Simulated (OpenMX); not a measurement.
NbC (Niobocarbide), 2 atoms in the cell. Symmetry: Fm-3m, No. 225, cubic system. Conventional cell: a = 4.469 Å, b = 4.469 Å, c = 4.469 Å, α = 90.00°, β = 90.00°, γ = 90.00°. Around Nb (site symmetry m-3m) lie 6 C at 2.23 Å. Around C (site symmetry m-3m) lie 6 Nb at 2.23 Å. 

```yaml
Program: OpenMX 3.8.5
Task: band structure
Functional: LDA
Potentials_or_basis: OpenMX 2013 LDA set, Nb7.0-s3p2d2, C6.0-s2p2d1, grid cutoff 400 Ry
k_mesh: 11 × 11 × 11
Occupations: fermi-dirac, width 0.05 eV
Spin: no spin polarisation
Mixing_scheme: rmm-diisk
SCF_threshold: 1e-08 Ha
Solver: band
Max_SCF_cycles: 100
```

Potentials or basis: OpenMX 2013 LDA set, Nb7.0-s3p2d2, C6.0-s2p2d1, grid cutoff 400 Ry.

Run with:

```bash
$ openmx NbC.dat -nt 1 > NbC.std
```

Hardware: 1 thread of Arm Neoverse V2, with other jobs on the host.

**Question.** Estimate the wall time of this run.

**Answer.** It took 91 s on 1 thread of Arm Neoverse V2, on a shared host, peak memory 0.6 GiB. Counts: k points 666, basis 32, scf iterations 16.
